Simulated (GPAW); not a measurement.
Runs of GPAW 26.7.0 on ZnO (zincite). The structure is hexagonal, space group P6_3mc (No. 186). The conventional cell has a = 3.249 Å, b = 3.249 Å, c = 5.206 Å, α = 90.00°, β = 90.00°, γ = 120.00°. Zn (site symmetry 3m) has 4 O at 1.97 to 1.98 Å as nearest neighbours. Around O (site symmetry 3m) lie 4 Zn at 1.97 to 1.98 Å. 

```csv
task,level,potentials or basis,cell,k mesh,cutoff (eV),smearing,response ecut,maxiter,response k mesh,response bands,kernels,grid spacing,mesh quality,gap on the mesh (eV),pressure (GPa),relaxed volume (Å³/atom),largest force (eV/Å)
dielectric tensor,PBE,"GPAW PAW data sets (gpaw-data 1.2.1), pw",as given,8 × 8 × 4,600,fermi-dirac 0.001 eV,80 eV,150,17 × 17 × 9,58,"["RPA", "LR0.3", "ALDA"]",-,not flagged,0.79,-,-,-
relaxation of cell and atoms,RPBE+D3(BJ),"the program's PAW data sets (release 1.2.1) made for this functional, pw",relaxed,6 × 6 × 3,800,fermi-dirac 0.05 eV,-,150,-,-,-,-,coarse,0.94,0.0,(d),0.02
band structure,PBE,"GPAW PAW data sets (gpaw-data 1.2.1), lcao:dzp",as given,6 × 6 × 3,-,fermi-dirac 0.05 eV,-,150,-,-,-,0.2 Å,coarse,0.78,-,-,-
single point,PBE,"GPAW PAW data sets (gpaw-data 1.2.1), pw",as given,8 × 8 × 4,600,fermi-dirac 0.05 eV,-,120,-,-,-,-,not flagged,0.79,1.3,-,0.07
band structure,GLLB-SC,"the program's PAW data sets (release 1.2.1) made for this functional, pw",as given,6 × 6 × 3,800,fermi-dirac 0.05 eV,-,150,-,-,-,-,coarse,2.34,-,-,-
band structure,PBE,"GPAW PAW data sets (gpaw-data 1.2.1), pw",as given,6 × 6 × 3,800,fermi-dirac 0.05 eV,-,150,-,-,-,-,coarse,0.79,5.1,-,0.07
relaxation of cell and atoms,PBEint,"PAW data sets generated in the run's folder for this functional, pw",relaxed,6 × 6 × 3,800,fermi-dirac 0.05 eV,-,150,-,-,-,-,coarse,0.71,0.4,11.99,0.03
band structure,TASK,"GPAW PAW data sets (gpaw-data 1.2.1), pw",as given,6 × 6 × 3,800,fermi-dirac 0.05 eV,-,150,-,-,-,-,coarse,(a),7.7,-,(c)
relaxation of cell and atoms,RPBE,"the program's PAW data sets (release 1.2.1) made for this functional, pw",relaxed,6 × 6 × 3,800,fermi-dirac 0.05 eV,-,150,-,-,-,-,coarse,0.79,0.0,12.85,0.04
relaxation of cell and atoms,r2SCAN,"GPAW PAW data sets (gpaw-data 1.2.1), pw",relaxed,6 × 6 × 3,800,fermi-dirac 0.05 eV,-,150,-,-,-,-,coarse,1.24,-0.3,(b),0.03
```

Alike in all rows: no spin polarisation.

Q: Estimate the missing entries.

A: (a) 2.06; (b) 11.79; (c) 0.09; (d) 11.52.

Caveats: the real-space grid changes only in steps as the cell moves (some runs); the PAW data sets were made with another functional, which shifts forces and pressure a little (some runs); the long-wavelength limit can be off by several per cent where d states take part (some runs); an odd mesh through Γ misses points on the zone boundary, where band edges often lie (some runs); the real-space grid adds noise to forces (some runs); the forces don't sum to zero, a sign of grid noise (some runs); the basis of atomic orbitals isn't converged, which shifts pressures, moduli and gaps (some runs).

Run times: 10 timed runs behind this (inputs of 4 atoms) took 34 s to 32 min of wall time each (median 1.9 min), on one thread of various AMD EPYC and Intel Xeon processors. Among them: PBEint cell relaxation, 34 s; GLLB-SC band structure, 41 s; RPBE cell relaxation, 79 s; TASK band structure, 2.4 min; r2SCAN cell relaxation, 3 min; RPBE+D3(BJ) cell relaxation, 8.3 min. The times give a sense of scale, and aren't a controlled comparison. The hosts were shared with other jobs.
